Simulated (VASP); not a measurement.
Here is a VASP 6.6.1 calculation.

File INCAR:

```
PREC = Accurate ; ENCUT = 520
EDIFF = 1E-7 ; ISMEAR = 0
SIGMA = 0.1 ; LREAL = F
LASPH = T ; NELM = 100
ALGO = Normal ; ISIF = 2
LWAVE = F ; LCHARG = F
GGA = PE ; IVDW = 12
NBANDS = 17
```

KPOINTS

```
regular mesh
0
Gamma
  6 6 6
```

File POSCAR:

```
TlBr
1.0
    0.0000000000      3.3420417635      3.3420417635
    3.3420417635      0.0000000000      3.3420417635
    3.3420417635      3.3420417635      0.0000000000
Tl Br
1 1
Direct
    0.0000000000      0.0000000000      0.0000000000
    0.5000000000      0.5000000000      0.5000000000
```

Potentials or basis: VASP PAW PBE potentials, release 64 (Tl_d, Br).

Command:

```console
$ cat potpaw_PBE.64/Tl_d/POTCAR potpaw_PBE.64/Br/POTCAR > POTCAR
$ mpirun -np 1 vasp_std > vasp.out
```

Q: What does it give for the pressure?

A: 1.3 GPa.

Q: Predict the band gap on the k mesh.

A: 2.18 eV, direct.

Q: Predict the dispersion energy per atom.

A: -0.235 eV.

Caveat: spin-orbit coupling is left out, which as a rule narrows the gap of such compounds by several tenths of an eV. A k mesh can miss the band edges.

Timing: the PBE+D3(BJ) single point behind this (2 atoms in its input) took 18 s (wall time) on one MPI rank of AMD EPYC 9R14 (Zen 4). The host was shared with other jobs.
